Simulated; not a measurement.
**CsSnBr3: the cell at several levels of theory**

How does the equilibrium cell of CsSnBr3 (database structure) depend on the functional? It is relaxed with PBE and r2SCAN.

Program: an electronic-structure code. PAW datasets, plane waves, zero pressure. No spin polarisation and no zero-point or thermal motion.

## Step 1: The system as given

Space group Pnma (No. 62), orthorhombic; conventional cell a = 8.230 Å, b = 11.714 Å, c = 8.122 Å, 39.15 Å³ an atom. Around Cs lie 8 Br at 3.71–4.08 Å; around Sn lie 6 Br at 2.94–2.95 Å; around Br lie 2 Sn at 2.95 Å and 2 Cs at 3.76–3.77 Å; around Br lie 2 Sn at 2.94–2.95 Å and 3 Cs at 3.71–4.08 Å.

The structure in full:

```
CELL_PARAMETERS angstrom
8.22973 0.00000 0.00000
0.00000 11.71381 0.00000
0.00000 0.00000 8.12250
ATOMIC_POSITIONS crystal
Cs 0.46158 0.25000 0.50757
Cs 0.03842 0.75000 0.00757
Cs 0.96158 0.25000 0.99243
Cs 0.53842 0.75000 0.49243
Sn 0.00000 0.50000 0.50000
Sn 0.50000 0.00000 0.00000
Sn 0.50000 0.50000 0.00000
Sn 0.00000 0.00000 0.50000
Br 0.99391 0.75000 0.54714
Br 0.50609 0.25000 0.04714
Br 0.20872 0.02411 0.79213
Br 0.79128 0.97589 0.20787
Br 0.29128 0.97589 0.29213
Br 0.70872 0.02411 0.70787
Br 0.29128 0.52411 0.29213
Br 0.70872 0.47589 0.70787
Br 0.79128 0.52411 0.20787
Br 0.20872 0.47589 0.79213
Br 0.49391 0.75000 0.95286
Br 0.00609 0.25000 0.45286
```

## Step 2: Relaxing with PBE

The input, input.yaml:

```yaml
crystal:
  lattice:
    - [8.22973192, 0.0, 0.0]
    - [0.0, 11.71381062, 0.0]
    - [0.0, 0.0, 8.1224956]
  atoms:
    - { symbol: Cs, position: [0.46158203, 0.25, 0.50757479] }
    - { symbol: Cs, position: [0.03841797, 0.75, 0.00757479] }
    - { symbol: Cs, position: [0.96158203, 0.25, 0.99242521] }
    - { symbol: Cs, position: [0.53841797, 0.75, 0.49242521] }
    - { symbol: Sn, position: [0.0, 0.5, 0.5] }
    - { symbol: Sn, position: [0.5, 0.0, 0.0] }
    - { symbol: Sn, position: [0.5, 0.5, 0.0] }
    - { symbol: Sn, position: [0.0, 0.0, 0.5] }
    - { symbol: Br, position: [0.99390572, 0.75, 0.54713563] }
    - { symbol: Br, position: [0.50609428, 0.25, 0.04713563] }
    - { symbol: Br, position: [0.20872146, 0.02411006, 0.79212992] }
    - { symbol: Br, position: [0.79127854, 0.97588994, 0.20787008] }
    - { symbol: Br, position: [0.29127854, 0.97588994, 0.29212992] }
    - { symbol: Br, position: [0.70872146, 0.02411006, 0.70787008] }
    - { symbol: Br, position: [0.29127854, 0.52411006, 0.29212992] }
    - { symbol: Br, position: [0.70872146, 0.47588994, 0.70787008] }
    - { symbol: Br, position: [0.79127854, 0.52411006, 0.20787008] }
    - { symbol: Br, position: [0.20872146, 0.47588994, 0.79212992] }
    - { symbol: Br, position: [0.49390572, 0.75, 0.95286437] }
    - { symbol: Br, position: [0.00609428, 0.25, 0.45286437] }
kpoints:
  mp_grid: { grid: [4, 2, 4] }
hamiltonian:
  xc: pbe
scf:
  occupations: { method: fermi_dirac, width: 0.02 }
relax:
  f_tol: 0.005
  cell: {}
output:
  write_density: true
  write_potential: true
  elf: true
  volumetric_format: npy
```

What it wrote:

```text
Engine: dft, x86_64-unknown-linux-gnu
Pseudopotentials: kind: paw
Pseudopotential: Cs, paw, valence charge 9, recommended cutoff 420 eV (normal), Cs.paw
Pseudopotential: Sn, paw, valence charge 14, recommended cutoff 420 eV (normal), Sn.paw
Pseudopotential: Br, paw, valence charge 7, recommended cutoff 420 eV (normal), Br.paw
Functional definition: PBE
  parameter kappa = 0.804
  parameter beta = 0.06672455060314922
  exchange = pbe_x(kappa = kappa, mu = beta*pi^2/3)
  correlation = pbe_c(beta = beta)
Crystal: 20 atoms, lattice volume = 783.021 Å³
Basis set: ecut = 420 eV, 15359 PW (Γ), exchange–correlation on 120×160×120 points (8 copies of the dense FFT grid, shifted against one another)
Bands: 108, of which v1, the nominal top of the filled ones, is band 88 counted from 1 (87 counted from 0)
Symmetry: 8 space group operations
Space group: Pnma (ITA 62), of the structure as read, at distance tolerance 9.2e-5 Å
k-points: 18 of 32
Non-local potential: Cs, projectors of the file, l = 0: 3, l = 1: 2, l = 2: 2, l = 3: 2
Non-local potential: Sn, projectors of the file, l = 0: 2, l = 1: 2, l = 2: 2, l = 3: 2
Non-local potential: Br, projectors of the file, l = 0: 2, l = 1: 2, l = 2: 2
PAW form: soft (Blöchl's): semilocal exchange-correlation on the pseudo side does not see the compensation charge
PAW one-centre angular grid: Cs, 194 points (default); XC on 64 Gauss nodes
PAW one-centre angular grid: Sn, 590 points (default); XC on 64 Gauss nodes
PAW one-centre angular grid: Br, 110 points (default); XC on 64 Gauss nodes
Initial density: superposition of atomic densities (neutral atoms: chi_scale 0, normalization atom), corrected by the library's trained network
Initial wavefunctions: pseudopotential atomic-orbital guess
Functional: x = pbe(κ = 0.804, μ = 0.2195149727645171), c = pbe(β = 0.06672455060314922)
SCF iter   1: F=—  HF=-80202.963015 eV  |F-HF|=—  |Δ(HF+E_count)|=         —  Δρ=9.05e-4  dr2=2.21e-2  ethr=1.77e-3  ⟨swp⟩=8.3  Hψ=9205  notcnv=0  defer=68
preconditioner: auto → Resta (q_TF=auto, 2.127 Å⁻¹)  ε∞=3.2  [insulator: Δε(μ)=0.827 eV  Ē_g=10.068 eV  σ=0.020 eV  W_gap=1.00  n_scr=122 (ndim 8)  ℏωp=15.0 eV  f_vac=0.068  D(μ)=0.00/eV (n_scr^D=0)  ε∞_Penn≈3.2]
SCF iter   2: F=—  HF=-80202.965237 eV  |F-HF|=—  |Δ(HF+E_count)|=   2.22e-3  Δρ=4.82e-4  dr2=6.12e-3  ethr=1.26e-5  ⟨swp⟩=3.2  Hψ=4589  notcnv=0  defer=259
SCF iter   3: F=—  HF=-80202.964200 eV  |F-HF|=—  |Δ(HF+E_count)|=   1.04e-3  Δρ=2.00e-4  dr2=5.50e-4  ethr=3.48e-6  ⟨swp⟩=2.0  Hψ=3370  notcnv=0  defer=259
SCF iter   4: F=—  HF=-80202.964182 eV  |F-HF|=—  |Δ(HF+E_count)|=   1.76e-5  Δρ=7.06e-5  dr2=8.31e-5  ethr=3.12e-7  ⟨swp⟩=2.0  Hψ=2844  notcnv=0  defer=259
SCF iter   5: F=—  HF=-80202.964162 eV  |F-HF|=—  |Δ(HF+E_count)|=   2.03e-5  Δρ=2.17e-5  dr2=6.23e-6  ethr=4.72e-8  ⟨swp⟩=2.0  Hψ=2621  notcnv=0  defer=259
SCF iter   6: F=—  HF=-80202.964166 eV  |F-HF|=—  |Δ(HF+E_count)|=   4.47e-6  Δρ=4.48e-6  dr2=1.56e-7  ethr=3.54e-9  ⟨swp⟩=2.0  Hψ=3269  notcnv=0  defer=259
SCF iter   7: F=-80202.964166 eV  HF=-80202.964166 eV  |F-HF|=5.92e-9  |Δ(HF+E_count)|=   2.28e-7  Δρ=7.75e-7  dr2=7.81e-9  ethr=5.68e-11  ⟨swp⟩=11.7  Hψ=19110  notcnv=0
SCF 1 converged in 7 iterations: F = -80202.964166 eV  dr2 = 7.81e-9
relax step   1: F+E_penalty+E_count = -80202.96416633 eV  Δ(F+E_penalty+E_count) = +0.000e0 eV  max|allowed force component| = 2.057e-2 eV/Å  Δτ_max = 0.0000 Å  P = +0.697 GPa  Ω = 783.021 Å³  (7 SCF iters, dr2 threshold 1.00e-7 eV, accepted)
[... from here on, the SCF cycles and remarks between the steps are left out ...]
relax step   2: F+E_penalty+E_count = -80203.01278055 eV  Δ(F+E_penalty+E_count) = -4.861e-2 eV  max|allowed force component| = 8.917e-3 eV/Å  Δτ_max = 0.0175 Å  P = +0.210 GPa  Ω = 800.266 Å³  energy of the carried Pulay correction = -1.146e-3 eV  (5 SCF iters, dr2 threshold 1.29e-6 eV, accepted)
relax step   3: F+E_penalty+E_count = -80203.01871643 eV  Δ(F+E_penalty+E_count) = -5.936e-3 eV  max|allowed force component| = 6.738e-3 eV/Å  Δτ_max = 0.0073 Å  P = +0.009 GPa  Ω = 808.261 Å³  energy of the carried Pulay correction = -1.668e-3 eV  (5 SCF iters, dr2 threshold 1.29e-7 eV, accepted)
relax step   4: F+E_penalty+E_count = -80203.01971152 eV  Δ(F+E_penalty+E_count) = -9.951e-4 eV  max|allowed force component| = 5.797e-3 eV/Å  Δτ_max = 0.0103 Å  P = -0.017 GPa  Ω = 809.557 Å³  energy of the carried Pulay correction = -1.753e-3 eV  (6 SCF iters, dr2 threshold 2.84e-9 eV, accepted)
relax step   5: F+E_penalty+E_count = -80203.02329589 eV  Δ(F+E_penalty+E_count) = -3.584e-3 eV  max|allowed force component| = 4.743e-3 eV/Å  Δτ_max = 0.0476 Å  P = +0.004 GPa  Ω = 808.870 Å³  energy of the carried Pulay correction = -1.708e-3 eV  (7 SCF iters, dr2 threshold 2.10e-9 eV, accepted)
relax step   6: F+E_penalty+E_count = -80203.02387538 eV  Δ(F+E_penalty+E_count) = -5.795e-4 eV  max|allowed force component| = 3.110e-3 eV/Å  Δτ_max = 0.0365 Å  P = -0.000 GPa  Ω = 808.972 Å³  energy of the carried Pulay correction = -1.715e-3 eV  (8 SCF iters, accepted)
relax step   7: F+E_penalty+E_count = -80203.02396229 eV  Δ(F+E_penalty+E_count) = -8.691e-5 eV  max|allowed force component| = 2.817e-3 eV/Å  Δτ_max = 0.0119 Å  P = +0.001 GPa  Ω = 809.073 Å³  energy of the carried Pulay correction = -1.721e-3 eV  (7 SCF iters, accepted)
relax step   8: F+E_penalty+E_count = -80203.02390841 eV  Δ(F+E_penalty+E_count) = +5.389e-5 eV  max|allowed force component| = 3.396e-3 eV/Å  Δτ_max = 0.0071 Å  P = -0.001 GPa  Ω = 809.157 Å³  energy of the carried Pulay correction = -1.727e-3 eV  (7 SCF iters, accepted)
relax step   9: F+E_penalty+E_count = -80203.02555725 eV  Δ(F+E_penalty+E_count) = -1.649e-3 eV  max|allowed force component| = 3.386e-3 eV/Å  Δτ_max = 0.0000 Å  P = -0.002 GPa  Ω = 809.157 Å³  stress off target by 3.55e-3 GPa  SCF on the basis re-selected at this cell (its energy is not comparable with the rows above)  (4 SCF iters)
basis re-selected at this cell: Δ(F+E_penalty+E_count) = -1.649e-3 eV, ΔP = -0.001 GPa vs the last step (what re-selecting the basis moved, of the pressure what is left beyond the Pulay correction that the steps carried, after the strain that the cell walked since its last selection, with what the two solves' SCF thresholds leave and, on support functions, any second-order correction that the steps lacked; it is no measure of the basis error at this ecutwfc). This SCF's stress stands 3.55e-3 GPa from its target on what of the cell is left free (relax.cell.stress_tol is 5.00e-2 GPa) and its largest allowed force component is 3.39e-3 eV/Å (relax.f_tol is 5.00e-3 eV/Å): within both
SCF converged after 4 iterations
Free energy (F): -80203.025557 eV
Harris-Foulkes:  -80203.025557 eV  (|F-HF|=1.02e-10)
Internal energy: -80203.025557 eV  (E = F + TS)
E sigma→0 (E₀):  -80203.025557 eV
Fermi energy:    4.315492 eV
--- Per-component energies (eV) ---
  E_band       = -1185.775794
  E_kinetic    = 2901.440854
  E_local      = -10056.034989  (includes V_loc(G=0)·N_el)
  E_nonlocal   = 830.460244
  E_hartree    = 4440.907730
  E_xc         = -5403.479163
  E_vxc        = -2132.405251  (∫ρ·V_xc dr)
  E_paw        = -63752.258117  (= ΣΔE_a)
  E_vpaw       = -1611.051793  (= ΣTr[D̂ρ^β])
  E_aug_tail   = -0.000009  (compensation charges beyond the density's cutoff)
  E_ewald      = -9164.062108
  E_smearing   = -0.000000  (= −TS)
  E_closure    = 0.000000  (closes the sum)
  Σ components = -80203.025557   (vs F -80203.025557, Δ=0.00e0)
--- Forces (eV/Å), atoms counted from 1 ---
  atom   1  Cs    -0.00058942    -0.00000000    -0.00147650
  atom   2  Cs     0.00058942    -0.00000000    -0.00147650
  atom   3  Cs    -0.00058942     0.00000000     0.00147650
  atom   4  Cs     0.00058942     0.00000000     0.00147650
  atom   5  Sn     0.00000000     0.00000000     0.00000000
  atom   6  Sn     0.00000000     0.00000000    -0.00000000
  atom   7  Sn     0.00000000     0.00000000     0.00000000
  atom   8  Sn     0.00000000    -0.00000000    -0.00000000
  atom   9  Br    -0.00098116    -0.00000000    -0.00317436
  atom  10  Br     0.00098116    -0.00000000    -0.00317436
  atom  11  Br     0.00033335     0.00338635     0.00004070
  atom  12  Br    -0.00033335    -0.00338635    -0.00004070
  atom  13  Br    -0.00033335    -0.00338635     0.00004070
  atom  14  Br     0.00033335     0.00338635    -0.00004070
  atom  15  Br    -0.00033335     0.00338635     0.00004070
  atom  16  Br     0.00033335    -0.00338635    -0.00004070
  atom  17  Br    -0.00033335     0.00338635    -0.00004070
  atom  18  Br     0.00033335    -0.00338635     0.00004070
  atom  19  Br    -0.00098116     0.00000000     0.00317436
  atom  20  Br     0.00098116     0.00000000     0.00317436
  max |Σ_I F_I| component: 1.30e-18 eV/Å
--- Stress (GPa, compression-positive) ---
       -0.003552       0.000000       0.000000
        0.000000      -0.002806       0.000000
        0.000000       0.000000       0.000519
  P = ⅓ Tr σ = -0.0019 GPa (-0.019 kbar)
--- Band table (eV; the first three rows and the last of 18) ---
  k-point 0: bands = ["-18.0467", "-18.0447", "-18.0427", "-18.0426", "-18.0426", "-18.0406", "-18.0363", "-18.0363", "-18.0301", "-18.0301", "-18.0300", "-18.0299", "-18.0299", "-18.0299", "-18.0297", "-18.0297", "-18.0264", "-18.0263", "-18.0260", "-18.0260", "-17.6795", "-17.6782", "-17.6766", "-17.6758", "-11.1575", "-11.0389", "-10.8862", "-10.8846", "-10.8779", "-10.8776", "-10.8736", "-10.8707", "-10.8657", "-10.7391", "-10.7360", "-10.7313", "-4.5459", "-4.5454", "-4.5394", "-4.5313", "-4.5153", "-4.5085", "-4.5074", "-4.5020", "-4.4969", "-4.4913", "-4.4875", "-4.4786", "-4.2399", "-3.6852", "-3.0603", "-2.1947", "-0.6890", "-0.6664", "-0.6625", "-0.6018", "-0.5799", "-0.4465", "0.4799", "0.7180", "0.7182", "0.7284", "0.7360", "0.9244", "1.0153", "1.0379", "1.0464", "1.0517", "1.1517", "1.1665", "1.2420", "1.2455", "1.2696", "1.3150", "1.3387", "1.3448", "1.3684", "1.3916", "1.5089", "1.5156", "1.5252", "1.6696", "1.7006", "1.7264", "1.8643", "2.2254", "2.9962", "3.8268", "4.8075", "4.8440", "4.8892", "5.1971", "5.3186", "5.6309", "6.8732", "7.8106", "7.9882", "8.0221", "8.1179", "8.1939", "8.2009", "8.2810", "8.4489", "8.4811", "8.5154", "8.5680", "8.5882", "8.6359"]
[... 3 lines left out ...]
--- Relaxed structure (8 steps of the walk, 8 accepted, 1 SCFs on fresh bases) ---
  F+E_penalty+E_count = -80203.02555725 eV   max|allowed force component| = 3.386e-3 eV/Å   (the final SCF, on the basis selected at the relaxed cell)
  cell:  # Å, volume = 809.1567 Å³
    - [8.355441410207472, -1.3370124394996894e-32, -2.7084174819447084e-33]
    - [-1.903040179817129e-32, 11.770341191251104, 1.1553788727840674e-17]
    - [-2.6731258434550528e-33, 8.011534516785236e-18, 8.227619605016182]
  atoms:
    - { symbol: Cs, position: [0.45705678081404294, 0.24999999999999997, 0.5113407333969587] }
    - { symbol: Cs, position: [0.04294321918595707, 0.7499999999999999, 0.011340733396958794] }
    - { symbol: Cs, position: [0.9570567808140429, 0.24999999999999997, 0.9886592666030413] }
    - { symbol: Cs, position: [0.5429432191859571, 0.7499999999999999, 0.4886592666030411] }
    - { symbol: Sn, position: [-3.0959393697248593e-20, 0.49999999999999994, 0.5] }
    - { symbol: Sn, position: [0.49999999999999994, -1.0580532468316044e-20, -3.603998093530349e-20] }
    - { symbol: Sn, position: [0.49999999999999994, 0.49999999999999994, -3.603998093530351e-20] }
    - { symbol: Sn, position: [-3.095939369724856e-20, -1.0580532468316017e-20, 0.5] }
    - { symbol: Br, position: [0.9919985047860224, 0.7499999999999999, 0.5578525642237299] }
    - { symbol: Br, position: [0.5080014952139774, 0.24999999999999997, 0.057852564223729884] }
    - { symbol: Br, position: [0.21479600435121454, 0.028818152100393665, 0.7861189684401334] }
    - { symbol: Br, position: [0.7852039956487853, 0.9711818478996062, 0.21388103155986674] }
    - { symbol: Br, position: [0.2852039956487855, 0.9711818478996062, 0.28611896844013324] }
    - { symbol: Br, position: [0.7147960043512146, 0.028818152100393665, 0.7138810315598665] }
    - { symbol: Br, position: [0.2852039956487855, 0.5288181521003936, 0.28611896844013324] }
    - { symbol: Br, position: [0.7147960043512146, 0.47118184789960627, 0.7138810315598665] }
    - { symbol: Br, position: [0.7852039956487853, 0.5288181521003936, 0.21388103155986674] }
    - { symbol: Br, position: [0.21479600435121454, 0.47118184789960627, 0.7861189684401334] }
    - { symbol: Br, position: [0.4919985047860226, 0.7499999999999999, 0.94214743577627] }
    - { symbol: Br, position: [0.008001495213977436, 0.24999999999999997, 0.4421474357762701] }
```

It took 25 s on 1 × NVIDIA H100 80GB HBM3 with 2 threads of AMD EPYC 7R13 (Zen 3), shared host; peak host memory 1.3 GiB.

The path of the relaxation:

```
step  energy change (meV/atom)  largest force (eV/Å)  pressure (GPa)  volume (Å³/atom)
   1                       0.0                0.0206            0.70            39.151
   2                      -2.4                0.0089            0.21            40.013
   3                      -2.7                0.0067            0.01            40.413
   4                      -2.8                0.0058           -0.02            40.478
   5                      -3.0                0.0047            0.00            40.443
   6                      -3.0                0.0031            0.00            40.449
   7                      -3.0                0.0028            0.00            40.454
   8                      -3.0                0.0034            0.00            40.458
   9                      -3.1                0.0034            0.00            40.458
```

Step 9 solves the same cell on a plane-wave basis chosen anew, so the energy can jump there without a move.

The table lists every geometry solved, with passes on a fresh basis, whose energies don't compare exactly with the rows above.

|  | before | after | change |
| --- | --- | --- | --- |
| a (Å) | 8.230 | 8.355 | +1.53 % |
| b (Å) | 11.714 | 11.770 | +0.48 % |
| c (Å) | 8.122 | 8.228 | +1.29 % |
| volume (Å³/atom) | 39.151 | 40.458 | +3.34 % |
| shortest distance (Å) | 2.943 | 2.980 | +1.25 % |
| space group | Pnma | Pnma | same |

Density in a lattice plane of the grid's cell (edges 8.36 and 8.23 Å, at 0.250 of the third edge), which holds Cs and Br.

Values in e/Å³, 12 rows by 12 columns:
```
1.11 0.38 0.03 0.01 0.03 0.16 0.36 0.21 0.05 0.04 0.39 1.09
0.23 0.06 0.01 0.01 0.01 0.02 0.03 0.02 0.01 0.01 0.06 0.23
0.02 0.01 0.01 0.01 0.01 0.02 0.02 0.01 0.01 0.01 0.01 0.02
0.03 0.02 0.01 0.01 0.06 0.23 0.23 0.06 0.01 0.01 0.01 0.02
0.36 0.21 0.05 0.04 0.39 1.09 1.11 0.38 0.03 0.01 0.03 0.16
1.05 1.00 0.16 0.06 0.65 0.54 0.59 0.63 0.04 0.01 0.09 0.79
0.40 1.12 0.19 0.04 0.26 0.97 0.97 0.26 0.02 0.01 0.11 0.97
0.80 0.44 0.08 0.02 0.03 0.11 0.12 0.04 0.01 0.01 0.05 0.34
0.10 0.06 0.02 0.01 0.02 0.06 0.10 0.06 0.02 0.01 0.02 0.06
0.12 0.04 0.01 0.01 0.05 0.34 0.80 0.44 0.08 0.02 0.03 0.11
0.97 0.26 0.02 0.01 0.11 0.97 0.40 1.12 0.19 0.04 0.26 0.97
0.59 0.63 0.04 0.01 0.09 0.79 1.05 1.00 0.16 0.06 0.65 0.54
```
Columns run along the first of these edges and rows up along the second, over one cell in 12 and 12 even steps from the bottom left corner. Atoms in the plane (fractional): Cs at (0.46, 0.51), Cs at (0.96, 0.99), Br at (0.51, 0.06), Br at (0.01, 0.44).

ELF in the same plane.

Ten even steps from ' ' (0.00) to '@' (0.89):
```
==@@@@##..    ..++%%@@@@@@@@@@%%++    **@@@@==..
@@@@%%==        ..==##%%%%%%##++::    ==@@@@@@@@
@@%%++..          ..::======--..      ..++%%@@@@
++--                                    ..--++++
                                                
                ..--++++++--                    
====--..      ..++%%@@@@@@%%++..          ..::==
%%%%##++::    ==@@@@@@@@@@@@%%==        ..==##%%
@@@@@@%%++    **@@@@==..==@@@@##..    ..++%%@@@@
==**@@@@##..  **@@%%::  ..@@@@%%::    ::##@@@@%%
    ##@@%%::  ==@@@@##++%%@@@@##..    ==%%@@@@--
..--@@@@%%::  ::##@@@@@@@@@@%%==      ==##@@@@**
@@@@@@@@##::    ::++####**==::        ::**%%@@@@
@@@@%%##++..                            --**%%@@
======--..        ..::--======--..        ..::--
                --**%%@@@@@@%%##++..            
**==::        ::**%%@@@@@@@@@@@@##::    ::++####
@@@@%%==      ==##@@@@**..--@@@@%%::  ::##@@@@@@
%%@@@@##..    ==%%@@@@--    ##@@%%::  ==@@@@##++
..@@@@%%::    ::##@@@@%%==**@@@@##..  **@@%%::  
```
Columns run along the first of these edges and rows up along the second, over one cell in 24 and 20 even steps from the bottom left corner. Atoms in the plane (fractional): Cs at (0.46, 0.51), Cs at (0.96, 0.99), Br at (0.51, 0.06), Br at (0.01, 0.44).

Both are smooth fields of the valence electrons: close to the nuclei they are not physical.

The highest ELF values outside the cores: 0.90 in the shell around Br, 0.9 Å from Br.

(Part 1 of 2 ends here.)
